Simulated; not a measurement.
TaS$_{2}$, DFT, LDA, all-electron LAPW, scalar-relativistic, run on 1 thread of Arm Neoverse V1 on a shared host.

Structure from Materials Project entry mp-10014 (possibly hypothetical), not relaxed further. The listed cell was then made from it by scaling, straining or moving an atom.

Command: `dft run input.yaml --threads 1 --pin off --max-ram 6144MiB --backend cpu --events-out ev --progress --plain --runs-dir out`

```yaml
crystal:
  lattice:
    - [1.6907736002, 0.9761685932, 6.4116917329]
    - [-1.6907736002, 0.9761685932, 6.4116917329]
    - [0.0, -1.9523371864, 6.4116917329]
  atoms:
    - { symbol: Ta, position: [0.16674899, 0.16674899, 0.16674899] }
    - { symbol: S, position: [0.58180508, 0.58180508, 0.58180508] }
    - { symbol: S, position: [0.41844593, 0.41844593, 0.41844593] }
kpoints:
  mp_grid: { grid: [13, 13, 13] }
  band_path:
    path:
      - [0.0, 0.0, 0.0]
      - [-0.5, -0.5, -0.5]
      - [-0.5, -0.1821196784, -0.8178803216]
      - [-0.1821196784, 0.1821196784, -0.5]
      - [0.0, 0.0, -0.5]
      - [0.0, 0.0, 0.0]
      - [0.0, 0.3410598392, -0.3410598392]
      - [-0.3410598392, 0.0, -0.6589401608]
      - [-0.5, 0.0, -0.5]
    npoints: 5
scf:
  occupations: { method: fermi_dirac, width: 0.03 }
hamiltonian:
  xc: lda
  pseudopotentials: { kind: all_electron, lapw: { basis_error: 0.001 } }
output:
  forces: true
  stress: true
  eigenvalues: true
```

**Question.** How large is the problem that the program sets up?

**Answer.** 231 irreducible k-points, 611 plane waves at Γ, 39 bands.

**Question.** About how long does it take, and how much memory does it use?

**Answer.** 4.1 min of wall time for 8 SCF iterations, with a peak of 0.96 GiB. Times on shared machines scatter by tens of per cent.
